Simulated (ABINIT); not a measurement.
The system is Mg3Sb2.

```
Sb Mg
1.0
     4.58200    0.00000    0.00000
    -2.29100    3.96813    0.00000
     0.00000    0.00000    7.24400
Sb Mg
2 3
Direct
  0.66667 0.33333 0.76500
  0.33333 0.66667 0.23500
  0.00000 0.00000 0.00000
  0.66667 0.33333 0.37000
  0.33333 0.66667 0.63000
```

Base run:

- Program: ABINIT 10.8.3 (patched build)
- Functional: LDA
- Potentials or basis: JTH PAW LDA v2.0
- Cutoff: 408 eV
- k mesh: 9 × 9 × 5
- Occupations: fermi-dirac, width 0.05 eV
- Spin: no spin polarisation

Its results: band gap on the k mesh 0.21 eV, indirect (least direct gap 1.02 eV); largest force 0.350 eV/Å.

Problem. After a change of settings the same cell gave: band gap on the k mesh 0.44 eV, indirect (least direct gap 1.01 eV); largest force 0.332 eV/Å. Which change was it?
A. k mesh from 9 × 9 × 5 to 4 × 4 × 2
B. k mesh from 9 × 9 × 5 to 6 × 6 × 3
C. k mesh from 9 × 9 × 5 to 3 × 3 × 2

Solution. A.

Caveats: some runs use coarse meshes; spin-orbit coupling is left out, which moves the levels of the heavy elements; an odd mesh through Γ misses points on the zone boundary, where band edges often lie (some runs).

Runs at the PBE level aren't shown here.

Time and hardware: 4 timed runs behind this (LDA single point; inputs of 5 atoms) needed 17 s to 2.4 min of wall time each, on one thread of Arm Neoverse V2. Launch command: `abinit run.abi > log 2>&1`. The hosts were shared with other jobs.
